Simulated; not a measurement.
# CrAgO$_{2}$, one cell by several methods

```xyz
4
Lattice="1.4925 0.8617 6.1700 -1.4925 0.8617 6.1700 0.0000 -1.7234 6.1700" Properties=species:S:1:pos:R:3 pbc="T T T"
Cr    0.0000    0.0000    9.2550
Ag    0.0000    0.0000    0.0000
O     0.0000    0.0000    2.0713
O     0.0000    0.0000   16.4387
```

Atom numbers follow the list: Cr1, Ag2, O3, O4.

The cell is COD entry 7209332, as deposited and not checked against the literature; nothing was relaxed.

Semilocal functionals without U often leave such compounds metallic or with too small a gap, and the real magnetic order may differ.

The magnetic state is the one reached from the start moments; no search over orders was made, so it needn't be the ground state.

Levels of theory: DFT, PBE, PAW with the program's default frozen-core files, scalar-relativistic; DFT, PBE, all-electron LAPW, scalar-relativistic.

For PAW: a Γ-centred 13×13×13 k mesh, Fermi–Dirac smearing of 0.03 eV, cutoff 420 eV, spin-polarised from start moments Cr1 3 μB. LAPW targets a basis error of 1 meV/atom. The runs share mesh, smearing and spin set-up. Plane-wave (PAW) pressures include the program's estimate of the Pulay term.

Stress and pressure are positive in compression.

Levels count from the top of the valence band.

```csv
quantity,PAW,LAPW
pressure (GPa),4.23,4.25
stress xx (GPa),3.20,3.20
stress zz (GPa),6.29,6.34
"force on O3, z (eV/Å)",0.596,0.601
band gap (eV),0.615,0.627
moment of the cell (μB),3.000,3.000
highest filled spin-up level at H0 (eV),-0.009,-0.009
lowest empty spin-up level at H0 (eV),2.343,2.373
highest filled spin-up level at S0 (eV),-0.016,-0.016
lowest empty spin-up level at S0 (eV),2.347,2.377
highest filled spin-up level at Γ (eV),-1.005,-1.006
lowest empty spin-up level at Γ (eV),1.457,1.464
```

PAW's pressure differs from the LAPW value by -0.02 GPa.

Run times: of two timed runs behind this (inputs of 4 atoms), the shorter took 86 s of wall time and the longer 10 min, on one thread (processor not recorded). The program was a development build.
